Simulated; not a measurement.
The system is TlF.

```xyz
2
Lattice="0.0000 2.7475 3.0400 2.5900 0.0000 3.0400 2.5900 2.7475 0.0000" Properties=species:S:1:pos:R:3 pbc="T T T"
Tl    0.0000    0.0000    0.0000
F     2.5900    2.7475    3.0400
```

```yaml
Program: an electronic-structure code
Task: relaxation of cell and atoms
Functional: BLYP
Potentials_or_basis: built-in PAW
Cutoff: "420 eV (not typed: the program's choice for these potentials)"
k_mesh: 8 × 8 × 8
Occupations: fermi-dirac, width 0.05 eV
Spin: no spin polarisation
```

At the start: volume 21.63 Å³/atom.

Question: Where does the relaxation end?

Answer: It ends after 11 steps and the volume is 24.29 Å³/atom (+12.3 %); space group Fm-3m (No. 225, to 0.05 Å).

The path:
| step | energy change (eV) | largest force (eV/Å) | volume (Å³) |
| --- | --- | --- | --- |
| 1 | 0.0000 | 0.0000 | 43.27 |
| 2 | -0.1023 | 0.0000 | 47.32 |
| 3 | -0.1132 | 0.0000 | 47.95 |
| 4 | -0.1201 | 0.0000 | 47.44 |
| 5 | -0.1202 | 0.0000 | 47.41 |
| 6 | -0.1467 | 0.0000 | 47.41 |
| 7 | -0.1499 | 0.0000 | 48.37 |
| 8 | -0.1497 | 0.0000 | 48.55 |
| 9 | -0.1531 | 0.0000 | 48.55 |
| 10 | -0.1531 | 0.0000 | 48.59 |
| 11 | -0.1532 | 0.0000 | 48.59 |

Final structure:
```xyz
2
Lattice="0.0000 2.8965 2.8999 2.8923 0.0000 2.8999 2.8923 2.8965 0.0000" Properties=species:S:1:pos:R:3 pbc="T T T"
Tl    0.0000    0.0000    0.0000
F     2.8923    2.8965    2.8999
```

Caveat: the plane-wave basis is chosen anew once the cell has moved, so the energies of steps on either side of that aren't comparable; the pressure holds a Pulay correction of +0.3 GPa for the finite cutoff; the PAW data sets come from PBE, with cores solved anew for the run's functional, which leaves a small shift of forces and pressure.

The BLYP cell relaxation behind this (2 atoms in its input) took 18 s of wall time on 2 threads of Arm Neoverse V2, with a peak memory of 0.36 GiB. Launch command: `dft run input.yaml --threads 2 --pin off --max-ram 5632MiB --backend cpu --events-out ev --progress --plain --runs-dir out`. The host was shared with other jobs. The program was a development build.
